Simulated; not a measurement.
The following input was run with an electronic-structure code.

```yaml
crystal:
  lattice:
    - [4.525297939, 0.0, 0.0]
    - [-2.2626489695, 3.9190229748, 0.0]
    - [0.0, 0.0, 4.7214]
  atoms:
    - { symbol: Sr, position: [0.0, 0.0, 0.0] }
    - { symbol: Al, position: [0.3333333333, 0.6666666667, 0.4589] }
    - { symbol: Al, position: [0.6666666667, 0.3333333333, 0.5411] }
    - { symbol: H, position: [0.3333333333, 0.6666666667, 0.0976] }
    - { symbol: H, position: [0.6666666667, 0.3333333333, 0.9024] }
basis:
  ecutwfc: 420
kpoints:
  mp_grid: { grid: [12, 12, 8] }
hamiltonian:
  xc: pbe
scf:
  occupations: { method: gaussian, width: 0.1 }
output:
  forces: true
  stress: true
  eigenvalues: true
  write_density: true
  write_potential: true
  elf: true
  volumetric_format: npy
relax:
  adjacent_minimum: "off"
  f_tol: 0.005
  max_steps: 80
  cell: { stress_tol: 0.05 }
```

Launched with
```bash
dft run input.yaml --threads 1 --pin off --max-ram 2560MiB --backend cpu --events-out ev --progress --plain --runs-dir out
```

Computed with DFT PBE, scalar-relativistic, plane waves, PAW.

Abridged output:

```
Pseudopotentials: kind: paw
Pseudopotential: Sr, paw, valence charge 10, recommended cutoff 420 eV (normal)
Pseudopotential: Al, paw, valence charge 3, recommended cutoff 420 eV (normal)
Pseudopotential: H, paw, valence charge 1, recommended cutoff 420 eV (normal)
Functional definition: PBE
Crystal: 5 atoms, lattice volume = 83.733 Å³
Basis set: ecut = 420 eV, 1629 PW (Γ), exchange–correlation on 64×64×64 points (8 copies of the dense FFT grid, shifted against one another)
Bands: 14, of which v1, the nominal top of the filled ones, is band 9 counted from 1 (8 counted from 0)
Symmetry: 12 space group operations
Space group: P-3m1 (ITA 164), of the structure as read, at distance tolerance 4.4e-5 Å
k-points: 131 of 1152
Initial density: superposition of atomic densities (neutral atoms: chi_scale 0, normalization atom), corrected by the library's trained network
Initial wavefunctions: pseudopotential atomic-orbital guess
Functional: x = pbe(κ = 0.804, μ = 0.21951497), c = pbe(β = 0.06672455)
SCF iter   1: F=—  HF=-4652.476442 eV  |F-HF|=—  |Δ(HF+E_count)|=         —  Δρ=1.57e-3  dr2=3.96e-3  ethr=1.77e-3  ⟨swp⟩=7.6  Hψ=14274  notcnv=0
SCF iter   2: F=—  HF=-4652.477028 eV  |F-HF|=—  |Δ(HF+E_count)|=   5.86e-4  Δρ=1.08e-3  dr2=1.94e-3  ethr=2.20e-5  ⟨swp⟩=2.0  Hψ=3596  notcnv=0  defer=6
SCF iter   3: F=—  HF=-4652.476780 eV  |F-HF|=—  |Δ(HF+E_count)|=   2.47e-4  Δρ=2.87e-4  dr2=1.64e-4  ethr=1.08e-5  ⟨swp⟩=2.2  Hψ=2357  notcnv=0  defer=6
SCF iter   4: F=—  HF=-4652.476751 eV  |F-HF|=—  |Δ(HF+E_count)|=   2.96e-5  Δρ=1.68e-4  dr2=3.89e-5  ethr=9.12e-7  ⟨swp⟩=2.1  Hψ=2430  notcnv=0  defer=6
SCF iter   5: F=—  HF=-4652.476819 eV  |F-HF|=—  |Δ(HF+E_count)|=   6.85e-5  Δρ=2.11e-5  dr2=3.89e-7  ethr=2.16e-7  ⟨swp⟩=2.1  Hψ=2267  notcnv=0  defer=6
SCF iter   6: F=-4652.476819 eV  HF=-4652.476819 eV  |F-HF|=2.63e-9  |Δ(HF+E_count)|=   9.29e-8  Δρ=5.77e-6  dr2=1.62e-8  ethr=5.56e-10  ⟨swp⟩=14.3  Hψ=16917  notcnv=0
SCF 1 converged in 6 iterations: F = -4652.476819 eV  dr2 = 1.62e-8
relax step   1: F+E_penalty+E_count = -4652.47681940 eV  Δ(F+E_penalty+E_count) = +0.000e0 eV  max|allowed force component| = 1.297e-1 eV/Å  Δτ_max = 0.0000 Å  P = +0.312 GPa  Ω = 83.733 Å³  (6 SCF iters, dr2 threshold 1.00e-7 eV, accepted)
Crystal: 5 atoms, lattice volume = 84.190 Å³
Basis set: ecut = 420 eV, 1641 PW (Γ), exchange–correlation on 64×64×64 points (8 copies of the dense FFT grid, shifted against one another)
Initial density: handed on by an earlier stage of this run
Initial wavefunctions: those handed on with the density
SCF iter   1: F=—  HF=-4652.476509 eV  |F-HF|=—  |Δ(HF+E_count)|=         —  Δρ=1.43e-3  dr2=1.41e-3  ethr=7.73e-6  ⟨swp⟩=2.3  Hψ=13601  notcnv=0
SCF iter   2: F=—  HF=-4652.476312 eV  |F-HF|=—  |Δ(HF+E_count)|=   1.97e-4  Δρ=7.94e-4  dr2=4.84e-4  ethr=7.73e-6  ⟨swp⟩=1.0  Hψ=1834  notcnv=0
SCF iter   3: F=—  HF=-4652.476126 eV  |F-HF|=—  |Δ(HF+E_count)|=   1.86e-4  Δρ=7.94e-5  dr2=8.89e-6  ethr=2.69e-6  ⟨swp⟩=2.4  Hψ=2280  notcnv=0
SCF iter   4: F=—  HF=-4652.476124 eV  |F-HF|=—  |Δ(HF+E_count)|=   2.51e-6  Δρ=2.04e-5  dr2=8.73e-7  ethr=4.94e-8  ⟨swp⟩=2.3  Hψ=2437  notcnv=0
SCF iter   5: F=-4652.476124 eV  HF=-4652.476124 eV  |F-HF|=2.09e-8  |Δ(HF+E_count)|=   2.40e-7  Δρ=5.88e-6  dr2=5.95e-8  ethr=2.78e-9  ⟨swp⟩=11.6  Hψ=14947  notcnv=0
SCF 2 converged in 5 iterations: F = -4652.476124 eV  dr2 = 5.95e-8
relax step   2: F+E_penalty+E_count = -4652.47612363 eV  Δ(F+E_penalty+E_count) = +6.958e-4 eV  max|allowed force component| = 6.826e-2 eV/Å  Δτ_max = 0.0293 Å  P = -0.045 GPa  Ω = 84.190 Å³  energy of the carried Pulay correction = -2.106e-4 eV  (5 SCF iters, dr2 threshold 5.00e-7 eV, rejected (line search))
Crystal: 5 atoms, lattice volume = 83.973 Å³
SCF iter   1: F=—  HF=-4652.478921 eV  |F-HF|=—  |Δ(HF+E_count)|=         —  Δρ=1.99e-3  dr2=3.01e-3  ethr=1.59e-5  ⟨swp⟩=1.1  Hψ=12346  notcnv=0
SCF iter   2: F=—  HF=-4652.478385 eV  |F-HF|=—  |Δ(HF+E_count)|=   5.35e-4  Δρ=1.15e-3  dr2=1.12e-3  ethr=1.59e-5  ⟨swp⟩=1.0  Hψ=1834  notcnv=0
SCF iter   3: F=—  HF=-4652.478049 eV  |F-HF|=—  |Δ(HF+E_count)|=   3.36e-4  Δρ=1.06e-4  dr2=4.37e-6  ethr=6.23e-6  ⟨swp⟩=2.0  Hψ=2279  notcnv=0
SCF iter   4: F=—  HF=-4652.478084 eV  |F-HF|=—  |Δ(HF+E_count)|=   3.40e-5  Δρ=2.29e-5  dr2=6.99e-7  ethr=2.43e-8  ⟨swp⟩=2.0  Hψ=2494  notcnv=0
SCF iter   5: F=—  HF=-4652.478084 eV  |F-HF|=—  |Δ(HF+E_count)|=   9.18e-7  Δρ=4.46e-6  dr2=2.72e-8  ethr=3.88e-9  ⟨swp⟩=2.0  Hψ=2331  notcnv=0
SCF iter   6: F=—  HF=-4652.478084 eV  |F-HF|=—  |Δ(HF+E_count)|=   4.15e-9  Δρ=1.08e-6  dr2=2.60e-9  ethr=1.51e-10  ⟨swp⟩=2.9  Hψ=3115  notcnv=0
SCF iter   7: F=—  HF=-4652.478084 eV  |F-HF|=—  |Δ(HF+E_count)|=  5.44e-10  Δρ=2.46e-7  dr2=1.06e-10  ethr=1.45e-11  ⟨swp⟩=2.0  Hψ=2293  notcnv=0
SCF iter   8: F=-4652.478084 eV  HF=-4652.478084 eV  |F-HF|=9.09e-13  |Δ(HF+E_count)|=  1.82e-11  Δρ=6.99e-8  dr2=6.40e-12  ethr=1.00e-12  ⟨swp⟩=7.1  Hψ=8366  notcnv=0
SCF 3 converged in 8 iterations: F = -4652.478084 eV  dr2 = 6.40e-12
relax step   3: F+E_penalty+E_count = -4652.47808442 eV  Δ(F+E_penalty+E_count) = -1.265e-3 eV  max|allowed force component| = 6.584e-2 eV/Å  Δτ_max = 0.0133 Å  P = -0.153 GPa  Ω = 83.973 Å³  energy of the carried Pulay correction = -1.110e-4 eV  (8 SCF iters, accepted)
Crystal: 5 atoms, lattice volume = 83.734 Å³
SCF iter   1: F=—  HF=-4652.478852 eV  |F-HF|=—  |Δ(HF+E_count)|=         —  Δρ=7.93e-4  dr2=5.07e-4  ethr=2.71e-6  ⟨swp⟩=1.9  Hψ=12324  notcnv=0
SCF iter   2: F=—  HF=-4652.478750 eV  |F-HF|=—  |Δ(HF+E_count)|=   1.02e-4  Δρ=4.57e-4  dr2=1.85e-4  ethr=2.71e-6  ⟨swp⟩=1.0  Hψ=1834  notcnv=0
SCF iter   3: F=—  HF=-4652.478699 eV  |F-HF|=—  |Δ(HF+E_count)|=   5.06e-5  Δρ=4.16e-5  dr2=1.20e-6  ethr=1.03e-6  ⟨swp⟩=2.0  Hψ=2320  notcnv=0
SCF iter   4: F=-4652.478700 eV  HF=-4652.478700 eV  |F-HF|=3.24e-8  |Δ(HF+E_count)|=   5.55e-7  Δρ=1.13e-5  dr2=1.72e-7  ethr=2.73e-9  ⟨swp⟩=12.2  Hψ=15933  notcnv=0
SCF 4 converged in 4 iterations: F = -4652.478700 eV  dr2 = 1.72e-7
relax step   4: F+E_penalty+E_count = -4652.47869991 eV  Δ(F+E_penalty+E_count) = -6.155e-4 eV  max|allowed force component| = 1.771e-2 eV/Å  Δτ_max = 0.0114 Å  P = +0.117 GPa  Ω = 83.734 Å³  energy of the carried Pulay correction = -3.808e-7 eV  (4 SCF iters, dr2 threshold 4.92e-7 eV, accepted)
Crystal: 5 atoms, lattice volume = 83.916 Å³
SCF iter   1: F=—  HF=-4652.478736 eV  |F-HF|=—  |Δ(HF+E_count)|=         —  Δρ=1.25e-4  dr2=1.49e-5  ethr=8.40e-8  ⟨swp⟩=2.4  Hψ=13209  notcnv=0
SCF iter   2: F=—  HF=-4652.478755 eV  |F-HF|=—  |Δ(HF+E_count)|=   1.85e-5  Δρ=7.70e-5  dr2=6.16e-6  ethr=8.25e-8  ⟨swp⟩=1.0  Hψ=1834  notcnv=0
SCF iter   3: F=—  HF=-4652.478753 eV  |F-HF|=—  |Δ(HF+E_count)|=   2.08e-6  Δρ=9.55e-6  dr2=9.48e-8  ethr=3.42e-8  ⟨swp⟩=2.0  Hψ=2428  notcnv=0
SCF iter   4: F=-4652.478753 eV  HF=-4652.478753 eV  |F-HF|=5.98e-9  |Δ(HF+E_count)|=   5.37e-9  Δρ=3.18e-6  dr2=1.81e-8  ethr=3.18e-10  ⟨swp⟩=9.4  Hψ=11613  notcnv=0
SCF 5 converged in 4 iterations: F = -4652.478753 eV  dr2 = 1.81e-8
relax step   5: F+E_penalty+E_count = -4652.47875290 eV  Δ(F+E_penalty+E_count) = -5.299e-5 eV  max|allowed force component| = 2.647e-3 eV/Å  Δτ_max = 0.0028 Å  P = +0.004 GPa  Ω = 83.916 Å³  energy of the carried Pulay correction = -8.469e-5 eV  (4 SCF iters, dr2 threshold 5.72e-8 eV, accepted)
Initial wavefunctions: pseudopotential atomic-orbital guess (no wavefunctions were taken with the density)
SCF iter   1: F=—  HF=-4652.478776 eV  |F-HF|=—  |Δ(HF+E_count)|=         —  Δρ=5.99e-5  dr2=1.13e-7  ethr=7.15e-7  ⟨swp⟩=3.5  Hψ=19621  notcnv=0
SCF iter   2: F=—  HF=-4652.478820 eV  |F-HF|=—  |Δ(HF+E_count)|=   4.32e-5  Δρ=3.02e-5  dr2=2.85e-8  ethr=6.29e-10  ⟨swp⟩=3.1  Hψ=3506  notcnv=0
SCF iter   3: F=—  HF=-4652.478826 eV  |F-HF|=—  |Δ(HF+E_count)|=   6.68e-6  Δρ=8.83e-6  dr2=5.22e-9  ethr=1.58e-10  ⟨swp⟩=2.0  Hψ=2457  notcnv=0
SCF iter   4: F=—  HF=-4652.478827 eV  |F-HF|=—  |Δ(HF+E_count)|=   6.08e-7  Δρ=7.67e-7  dr2=5.72e-10  ethr=2.90e-11  ⟨swp⟩=2.4  Hψ=2536  notcnv=0
SCF iter   5: F=-4652.478827 eV  HF=-4652.478827 eV  |F-HF|=1.82e-12  |Δ(HF+E_count)|=   2.74e-9  Δρ=9.50e-8  dr2=1.18e-11  ethr=1.00e-12  ⟨swp⟩=6.0  Hψ=10547  notcnv=0
SCF 6 converged in 5 iterations: F = -4652.478827 eV  dr2 = 1.18e-11
SCF converged after 5 iterations
Free energy (F): -4652.478827 eV
Harris-Foulkes:  -4652.478827 eV  (|F-HF|=1.82e-12)
Internal energy: -4652.477340 eV  (E = F + TS)
E sigma→0 (E₀):  -4652.478084 eV
Entropy (-TS):   -0.001487 eV (-0.297 meV/atom)
Fermi energy:    6.380567 eV
--- Per-component energies (eV) ---
  E_band       = -102.826467
  E_kinetic    = 315.624972
  E_local      = -730.765801  (includes V_loc(G=0)·N_el)
  E_nonlocal   = 225.777346
  E_hartree    = 188.934044
  E_xc         = -269.715936
  E_vxc        = -241.812721  (∫ρ·V_xc dr)
  E_paw        = -3630.747102  (= ΣΔE_a)
  E_vpaw       = -49.516003  (= ΣTr[D̂ρ^β])
  E_aug_tail   = -0.002364  (compensation charges beyond the density's cutoff)
  E_ewald      = -751.582498
  E_smearing   = -0.001487  (= −TS)
--- Forces (eV/Å), atoms counted from 1 ---
  atom   1  Sr     0.00000000     0.00000000     0.00000000
  atom   2  Al     0.00000000     0.00000000    -0.00266364
  atom   3  Al     0.00000000     0.00000000     0.00266364
  atom   4  H      0.00000000     0.00000000     0.00117861
  atom   5  H      0.00000000     0.00000000    -0.00117861
--- Stress (GPa, compression-positive) ---
        0.017834       0.000000       0.000000
        0.000000       0.017834       0.000000
        0.000000       0.000000      -0.020184
  P = ⅓ Tr σ = 0.0052 GPa (0.052 kbar)
--- Band table (eV; the first three rows and the last of 131) ---
  k-point 0: bands = ["-29.3267", "-11.3617", "-11.3135", "-11.3135", "-2.3393", "2.1678", "3.0779", "5.8479", "5.8479", "6.7548", "9.0927", "9.0927", "10.2022", "10.2022"]
  k-point 1: bands = ["-29.3265", "-11.3709", "-11.3128", "-11.3128", "-2.2318", "1.7416", "3.3085", "5.9313", "5.9313", "6.9840", "8.6536", "8.6536", "10.1403", "10.3195"]
  k-point 2: bands = ["-29.3260", "-11.3929", "-11.3111", "-11.3111", "-1.9184", "0.9535", "3.6151", "6.1728", "6.1728", "7.5210", "8.0944", "8.0944", "9.4107", "9.4107"]
  k-point 130: bands = ["-29.3194", "-11.3968", "-11.3968", "-11.3901", "0.3868", "0.3868", "2.5096", "2.5096", "4.2137", "7.8619", "10.5099", "10.5099", "11.1234", "11.2955"]
--- Relaxed structure (5 steps of the walk, 4 accepted, 1 SCFs on fresh bases) ---
  F+E_penalty+E_count = -4652.47882697 eV   max|allowed force component| = 2.664e-3 eV/Å   (the final SCF, on the basis selected at the relaxed cell)
  cell:  # Å, volume = 83.9162 Å³
    - [4.53562027, 0.0, 0.0]
    - [-2.26781013, 3.92796238, 0.0]
    - [0.0, 0.0, 4.71022800]
  atoms:
    - { symbol: Sr, position: [0.0, 0.0, 0.0] }
    - { symbol: Al, position: [0.33333333, 0.66666666, 0.46170010] }
    - { symbol: Al, position: [0.66666666, 0.33333333, 0.53829989] }
    - { symbol: H, position: [0.33333333, 0.66666666, 0.09679161] }
    - { symbol: H, position: [0.66666666, 0.33333333, 0.90320838] }
```

The relaxation met its thresholds.

It took 2.4 min on 1 thread of Intel(R) Xeon(R) Processor @ 2.50GHz (Skylake/Cascade Lake), on a shared host, peak memory 0.47 GiB.